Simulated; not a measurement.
What a change of settings does to a run on LaHg

The cell is COD entry 1523850, as deposited and not checked against the literature; nothing was relaxed.

First run: DFT, r2SCAN, all-electron LAPW, scalar-relativistic.

Command: `dft run input.yaml --threads 1 --pin off --max-ram 2048MiB --backend cpu --events-out ev --progress --plain --runs-dir out` The run took 13 s on 1 thread of Intel(R) Xeon(R) 6975P-C (Granite Rapids) (shared host), peak memory 0.5 GiB.

```yaml
crystal:
  lattice:
    - [3.837, 0.0, 0.0]
    - [0.0, 3.837, 0.0]
    - [0.0, 0.0, 3.837]
  atoms:
    - { symbol: La, position: [0.5, 0.5, 0.5] }
    - { symbol: Hg, position: [0.0, 0.0, 0.0] }
kpoints:
  mp_grid: { grid: [11, 11, 11] }
  band_path:
    path:
      - [0.0, 0.0, 0.0]
      - [0.0, 0.5, 0.0]
      - [0.5, 0.5, 0.0]
      - [0.0, 0.0, 0.0]
      - [0.5, 0.5, 0.5]
      - [0.0, 0.5, 0.0]
      - [0.5, 0.5, 0.5]
      - [0.5, 0.5, 0.0]
    npoints: 5
scf:
  occupations: { method: fermi_dirac, width: 0.08 }
hamiltonian:
  xc: r2scan
  pseudopotentials: { kind: all_electron, lapw: { basis_error: 0.001 } }
output:
  forces: true
  stress: true
  eigenvalues: true
```

Result: converged; pressure 2.99 GPa; 10 SCF iterations.

No spin–orbit coupling, which matters for the heavy atoms here.

A second run of a changed input logged this at its end:

```
Error: YAML parse error: `scf.occupations.method` is required: fixed only where the cell keeps a band gap throughout the run, explicit beside scf.occupations.values (under evaluate: without them), else a smearing such as fermi_dirac (scf.occupations.width is optional; its entry in the input reference gives the default)
```

Problem. What was wrong with the input?

Solution. No occupation method, by this change (others could give a like log):
```diff
@@ -21,5 +21,5 @@
     npoints: 5
 scf:
-  occupations: { method: fermi_dirac, width: 0.08 }
+  max_iter: 100
 hamiltonian:
   xc: r2scan
```
